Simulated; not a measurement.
All numbers below come from DFT PBE, scalar-relativistic, plane waves, PAW.

Settings: cutoff 420 eV, Γ-centred mesh 6×6×4 on the computed 3-atom cell, Gaussian smearing of 0.02 eV; no spin polarisation.

Structure with the computed forces (eV/Å) in the last three columns:

```xyz
3
Lattice="3.1612 -1.9992 -0.0327 3.1612 1.9992 -0.0327 -1.3129 0.0000 6.8835" Properties=species:S:1:pos:R:3:forces:R:3 pbc="T T T" pressure_GPa=-2.99
Zn    0.0000    0.0000    0.0000    0.0000    0.0000    0.0000
Br    0.5403    0.0000    5.1500   -0.1340    0.0000    1.0930
Br    4.4692    0.0000    1.6681    0.1340    0.0000   -1.0930
```

Stress tensor (GPa, compression positive):

```
-1.40  0.00  0.87
 0.00 -1.38  0.00
 0.87  0.00 -6.20
```

The cell holds layers, and where no dispersion correction was added their binding is poorly described.

The PBE single point behind this (3 atoms in its input) took 8.4 s of wall time on one thread (processor not recorded). The program was a development build.
